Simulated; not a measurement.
A run of the program is set up as follows.

Contents of input.yaml:

```yaml
crystal:
  lattice:
    - [3.496, 0.0, 0.0]
    - [0.0, 6.282, 0.0]
    - [0.0, 0.0, 14.07]
  atoms:
    - { symbol: W, position: [0.0, 0.9005, 0.5] }
    - { symbol: W, position: [0.5, 0.0995, 0.0] }
    - { symbol: W, position: [0.5, 0.5414, 0.5149] }
    - { symbol: W, position: [0.0, 0.4586, 0.0149] }
    - { symbol: Te, position: [0.5, 0.8002, 0.36] }
    - { symbol: Te, position: [0.0, 0.1998, 0.86] }
    - { symbol: Te, position: [0.0, 0.8517, 0.1107] }
    - { symbol: Te, position: [0.5, 0.1483, 0.6107] }
    - { symbol: Te, position: [0.5, 0.3559, 0.1551] }
    - { symbol: Te, position: [0.0, 0.6441, 0.6551] }
    - { symbol: Te, position: [0.0, 0.2941, 0.4035] }
    - { symbol: Te, position: [0.5, 0.7059, 0.9035] }
hamiltonian:
  xc: revpbe
  pseudopotentials: { kind: paw }
kpoints:
  mp_grid: { grid: [8, 5, 2] }
  band_path:
    path:
      - [[0.0, 0.0, 0.0], [0.5, 0.0, 0.0], [0.5, 0.5, 0.0], [0.0, 0.5, 0.0], [0.0, 0.0, 0.0], [0.0, 0.0, 0.5], [0.5, 0.0, 0.5], [0.5, 0.5, 0.5], [0.0, 0.5, 0.5], [0.0, 0.0, 0.5]]
      - [[0.0, 0.5, 0.0], [0.0, 0.5, 0.5]]
      - [[0.5, 0.0, 0.5], [0.5, 0.0, 0.0]]
      - [[0.5, 0.5, 0.0], [0.5, 0.5, 0.5]]
    npoints: 10
scf:
  occupations: { method: fermi_dirac, width: 0.05 }
  n_extra_bands: 30
output:
  forces: true
  stress: true
  eigenvalues: true
  fatbands: false
```

Potentials or basis: built-in PAW.

The run is started by

```sh
$ dft run input.yaml --threads 4 --pin off --max-ram 11264MiB --backend cpu --events-out ev --progress --plain --runs-dir out
```

(1) Estimate the pressure.

(2) Estimate the largest force.

(3) What does it give for the band gap on the k mesh?

## Answers

(1) 3.9 GPa.

(2) 0.290 eV/Å.

(3) none (metal or under the smearing width).

Caveat: spin-orbit coupling is left out, which moves the levels of the heavy elements; this functional lacks dispersion, which binds the layers, so the pressure and a relaxed spacing across them are unreliable; the PAW data sets come from PBE, with cores solved anew for the run's functional, which leaves a small shift of forces and pressure.

Time and hardware: the revPBE band structure behind this (12 atoms in its input) took 96 s (wall time) on 4 threads of Intel Xeon Platinum 8259CL (Skylake/Cascade Lake), with a peak memory of 2.7 GiB. The host was shared with other jobs. The program was a development build.
